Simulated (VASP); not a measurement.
MgSiN2, 16 atoms in the cell. It takes space group Pna2_1 (No. 33, orthorhombic). Conventional cell: a = 5.307 Å, b = 6.495 Å, c = 5.026 Å, α = 90.00°, β = 90.00°, γ = 90.00°. Around Mg (site symmetry 1) lie 4 N at 2.08 to 2.13 Å. Around Si (site symmetry 1) lie 4 N at 1.74 to 1.77 Å. Around N (site symmetry 1) lie 2 Si at 1.74 to 1.76 Å. Around N (site symmetry 1) lie 2 Si at 1.77 Å. 

| Item | Value |
| --- | --- |
| Program | VASP 6.6.1 |
| Task | relaxation of cell and atoms |
| Functional | PBE |
| Potentials or basis | VASP PAW PBE potentials, release 64 (Mg, Si, N) |
| Cutoff | 600 eV |
| k mesh | 6 × 4 × 6 |
| Occupations | gaussian, width 0.03 eV |
| Spin | no spin polarisation |
| Further INCAR settings | ALGO = Normal; EDIFF = 1e-07; IBRION = 2; EDIFFG = -0.005; NSW = 90; ISIF = 3 |

Potentials or basis: VASP PAW PBE potentials, release 64 (Mg, Si, N).

Command:

```sh
$ cat potpaw_PBE.64/Mg/POTCAR potpaw_PBE.64/Si/POTCAR potpaw_PBE.64/N/POTCAR > POTCAR
$ mpirun -np 1 vasp_std > vasp.out
```

Hardware: 1 × NVIDIA H100 80GB with 1 thread of AMD EPYC 7R13 Processor (Zen 3), on a shared host.

**Question.** How long does it take, and how much memory?

**Answer.** Wall time 13 min on 1 × NVIDIA H100 80GB with 1 thread of AMD EPYC 7R13 Processor (Zen 3) (shared host), peak memory 1.5 GiB. Counts: scf iterations 25, k points 48, ion steps 3.
